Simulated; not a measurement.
# CaF2 with a Ca vacancy: do the settings matter for the field gradients?

This input was run with an electronic-structure code:

```yaml
crystal:
  lattice:
    - [-5.92909833, 3.56361707, 6.99178186]
    - [5.92909833, -3.56361707, 6.99178186]
    - [5.92909833, 3.56361707, -6.99178186]
  atoms:
    - { symbol: Ca, position: [0.069070385, 0.068605225, 0.24953484] }
    - { symbol: Ca, position: [0.069070385, 0.568605225, 0.74953484] }
    - { symbol: Ca, position: [0.569070385, 0.068605225, 0.74953484] }
    - { symbol: Ca, position: [0.430929615, 0.431394775, 0.75046516] }
    - { symbol: Ca, position: [0.930929615, 0.931394775, 0.75046516] }
    - { symbol: Ca, position: [0.930929615, 0.431394775, 0.25046516] }
    - { symbol: Ca, position: [0.430929615, 0.931394775, 0.25046516] }
    - { symbol: Ca, position: [0.430929615, 0.680464455, 0.49953484] }
    - { symbol: Ca, position: [0.930929615, 0.180464455, 0.49953484] }
    - { symbol: Ca, position: [0.930929615, 0.680464455, 0.99953484] }
    - { symbol: Ca, position: [0.430929615, 0.180464455, 0.99953484] }
    - { symbol: Ca, position: [0.569070385, 0.319535545, 0.50046516] }
    - { symbol: Ca, position: [0.069070385, 0.819535545, 0.50046516] }
    - { symbol: Ca, position: [0.069070385, 0.319535545, 0.00046516] }
    - { symbol: Ca, position: [0.569070385, 0.819535545, 0.00046516] }
    - { symbol: F, position: [0.207868595, 0.32216071, 0.364292115] }
    - { symbol: F, position: [0.707868595, 0.82216071, 0.364292115] }
    - { symbol: F, position: [0.707868595, 0.32216071, 0.864292115] }
    - { symbol: F, position: [0.207868595, 0.82216071, 0.864292115] }
    - { symbol: F, position: [0.792131405, 0.67783929, 0.635707885] }
    - { symbol: F, position: [0.292131405, 0.17783929, 0.635707885] }
    - { symbol: F, position: [0.292131405, 0.67783929, 0.135707885] }
    - { symbol: F, position: [0.792131405, 0.17783929, 0.135707885] }
    - { symbol: F, position: [0.292131405, 0.65642352, 0.614292115] }
    - { symbol: F, position: [0.792131405, 0.15642352, 0.614292115] }
    - { symbol: F, position: [0.792131405, 0.65642352, 0.114292115] }
    - { symbol: F, position: [0.292131405, 0.15642352, 0.114292115] }
    - { symbol: F, position: [0.707868595, 0.34357648, 0.385707885] }
    - { symbol: F, position: [0.207868595, 0.84357648, 0.385707885] }
    - { symbol: F, position: [0.207868595, 0.34357648, 0.885707885] }
    - { symbol: F, position: [0.707868595, 0.84357648, 0.885707885] }
    - { symbol: F, position: [0.588240475, 0.534985105, 0.69674463] }
    - { symbol: F, position: [0.088240475, 0.034985105, 0.69674463] }
    - { symbol: F, position: [0.088240475, 0.534985105, 0.19674463] }
    - { symbol: F, position: [0.588240475, 0.034985105, 0.19674463] }
    - { symbol: F, position: [0.411759525, 0.465014895, 0.30325537] }
    - { symbol: F, position: [0.911759525, 0.965014895, 0.30325537] }
    - { symbol: F, position: [0.911759525, 0.465014895, 0.80325537] }
    - { symbol: F, position: [0.411759525, 0.965014895, 0.80325537] }
    - { symbol: F, position: [0.411759525, 0.108504155, 0.44674463] }
    - { symbol: F, position: [0.911759525, 0.608504155, 0.44674463] }
    - { symbol: F, position: [0.911759525, 0.108504155, 0.94674463] }
    - { symbol: F, position: [0.411759525, 0.608504155, 0.94674463] }
    - { symbol: F, position: [0.588240475, 0.891495845, 0.55325537] }
    - { symbol: F, position: [0.088240475, 0.391495845, 0.55325537] }
    - { symbol: F, position: [0.088240475, 0.891495845, 0.05325537] }
    - { symbol: F, position: [0.588240475, 0.391495845, 0.05325537] }
total_charge: -4
kpoints:
  mp_grid: { grid: [3, 3, 3] }
scf:
  occupations: { method: fermi_dirac, width: 0.01 }
  max_iter: 75
hamiltonian:
  xc: pbe
  pseudopotentials: { kind: paw }
output:
  forces: true
  stress: true
  populations: true
  efg: { quadrupole_moments_barn: { Ca: -0.0408 }, contact_densities: true }
```

It converged. Of its output the block on the nuclei alone is shown, without the SCF iterations, energies, forces and stress (one atom of each set, the first 14 sets):

```
--- PAW observables at the nuclei: V_zz in 10²¹ V/m², potentials from the cell's mean, atoms counted from 1 ---
  atom   1  Ca V_zz =    +1.752457   η = 0.8115   by run symmetry: allowed   C_q = -1.7289 MHz
            electrostatic potential = -2214.524388 V   contact ρ = 41253.042087 e/Å³
  atom   2  Ca V_zz =    +2.491745   η = 0.0664   by run symmetry: allowed   C_q = -2.4582 MHz
            electrostatic potential = -2214.935434 V   contact ρ = 41252.993444 e/Å³
  atom   3  Ca V_zz =    +1.720506   η = 0.8569   by run symmetry: allowed   C_q = -1.6973 MHz
            electrostatic potential = -2214.496406 V   contact ρ = 41253.010393 e/Å³
  atom   4  Ca V_zz =    -2.000714   η = 0.6892   by run symmetry: allowed   C_q = +1.9738 MHz
            electrostatic potential = -2214.602693 V   contact ρ = 41253.273220 e/Å³
  atom   5  Ca V_zz =    -1.401590   η = 0.9507   by run symmetry: allowed   C_q = +1.3827 MHz
            electrostatic potential = -2214.549887 V   contact ρ = 41252.962968 e/Å³
  atom   8  Ca V_zz =    -1.314784   η = 0.2347   by run symmetry: allowed   C_q = +1.2971 MHz
            electrostatic potential = -2214.596438 V   contact ρ = 41252.997600 e/Å³
  atom   9  Ca V_zz =    +1.699906   η = 0.7933   by run symmetry: allowed   C_q = -1.6770 MHz
            electrostatic potential = -2214.448300 V   contact ρ = 41253.052580 e/Å³
  atom  10  Ca V_zz =    -1.335749   η = 0.9805   by run symmetry: allowed   C_q = +1.3178 MHz
            electrostatic potential = -2214.470639 V   contact ρ = 41253.022148 e/Å³
  atom  11  Ca V_zz =    -2.136428   η = 0.7071   by run symmetry: allowed   C_q = +2.1077 MHz
            electrostatic potential = -2214.569621 V   contact ρ = 41252.992195 e/Å³
  atom  12  Ca V_zz =    -1.969494   η = 0.8981   by run symmetry: allowed   C_q = +1.9430 MHz
            electrostatic potential = -2214.542826 V   contact ρ = 41253.178690 e/Å³
  atom  13  Ca V_zz =    -2.024530   η = 0.8047   by run symmetry: allowed   C_q = +1.9973 MHz
            electrostatic potential = -2214.529752 V   contact ρ = 41252.981697 e/Å³
  atom  16  F  V_zz =    -1.637847   η = 0.2537   by run symmetry: allowed
            electrostatic potential = -738.138043 V   contact ρ = 3127.523295 e/Å³
  atom  17  F  V_zz =    -4.557001   η = 0.0627   by run symmetry: allowed
            electrostatic potential = -739.686309 V   contact ρ = 3127.266531 e/Å³
  atom  18  F  V_zz =    -1.440502   η = 0.4700   by run symmetry: allowed
            electrostatic potential = -738.134086 V   contact ρ = 3127.488183 e/Å³
```

(1) Can these gradients be trusted, and how do they compare with a run on standard settings?

Answers

(1) No. Against the standard input the change is `total_charge`: -2 → -4; `scf.max_iter`: not typed → 75. A site carries the number of its first atom; V_zz in 10²¹ V/m².

```csv
site,V_zz standard,η standard,V_zz here,η here
Ca1,-1.80,0.60,1.75,0.81
Ca2,2.57,0.02,2.49,0.07
Ca3,-1.78,0.51,1.72,0.86
Ca5,-1.48,0.68,-1.40,0.95
Ca8,-1.24,0.10,-1.31,0.23
Ca10,-1.32,0.66,-1.34,0.98
Ca11,-2.45,0.61,-2.14,0.71
F16,-1.31,0.43,-1.64,0.25
F36,-2.10,0.80,-2.12,0.65
F40,1.55,0.20,1.23,0.12
F41,-3.15,0.39,-2.93,0.44
F47,-2.90,0.77,-3.00,0.66
```

The largest change of V_zz along a kept axis is on F16, from -1.31 to -1.64. The whole tensor moves most on Ca3, by 0.56 along its most changed direction. In per cent, |V_zz| changes by -13 to -3 on Ca, -7 to +3 on F (all sites that start above 2). Where |V_zz| stays above 0.1 and the axes keep their order, η moves most on Ca10, from 0.66 to 0.98. On F40, Ca8 V_xx and V_yy change places (or their axes turn by over 50°), so the two values of η hide a larger change. On Ca1, Ca3 the largest principal value lies along another axis in the second run, so the two V_zz can't be compared directly. The table leaves out 23 of the 35 sites, with |V_zz| up to 4.73; their tensors move by 0.38 at most along any direction. The statements above cover all sites. The changed cell holds a charge of -4 on a uniform background, so it isn't the same centre. The gap no longer holds the Fermi energy in the changed run, so its gradients also hang on the k-mesh and the smearing. SCF iterations: 9 and 11. The changed input holds a charge that the system can't hold, so its numbers aren't properties of the crystal.

On the reference run: The defect repeats with the cell of 47 atoms, so it feels its images: sites between two images don't show the values beside a lone defect, and zeros or small values of η there can come from the images' arrangement. Ca and F carry a gradient in the pure host already, so the values there aren't the defect's effect alone. A uniform background compensates the cell's charge. The neighbours have not yet relaxed around the defect (largest force 1.7 eV/Å), so a real crystal will differ.

Of two timed runs behind this (inputs of 47 atoms), the shorter needed 1.7 min of wall time and the longer 1.8 min, on 4 threads of Arm Neoverse V1. Launch command: `dft run input.yaml --threads 4 --pin off --max-ram 8192MiB --backend cpu --events-out ev --progress --plain --runs-dir out`. The machines were shared, and the program was a development build.
